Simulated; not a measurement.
BeSe:

```
Se Be
1.0
     0.00000    2.53500    2.53500
     2.53500    0.00000    2.53500
     2.53500    2.53500    0.00000
Se Be
1 1
Cartesian
  3.8025 3.8025 3.8025
  0.0000 0.0000 0.0000
```

Base run:

| Quantity | Value |
| --- | --- |
| Program | unnamed code |
| Functional | PBE |
| Potentials or basis | all-electron PAW datasets made for the crystal |
| Cutoff | 220 eV (chosen from the basis error) |
| k mesh | 6 × 6 × 6 |
| Occupations | fermi-dirac, width 0.05 eV |
| Spin | no spin polarisation |

Its results: band gap on the k mesh 2.53 eV, indirect (least direct gap 4.70 eV); pressure 5.4 GPa.

**Question.** The run is repeated on the same cell with these changes: functional from PBE to HSE06; cutoff from 220 eV (chosen from the basis error) to 380 eV (chosen from the basis error). What comes out?

**Answer.** Band gap on the k mesh 3.36 eV, indirect (least direct gap 5.81 eV); pressure 4.0 GPa.

HSE06 gives the wider gap, since exact exchange removes part of the self-interaction.

A k mesh can miss the band edges.

The runs don't all hold the same shells in valence.

Wall-clock times with 2 atoms in the input: PBE single point, 3.1 s; HSE06 single point, 70 s. They ran on one thread of Intel Xeon at 2.7 GHz. The times give a sense of scale, and aren't a controlled comparison. The hosts were shared, so the times are rough. The program was a development build.
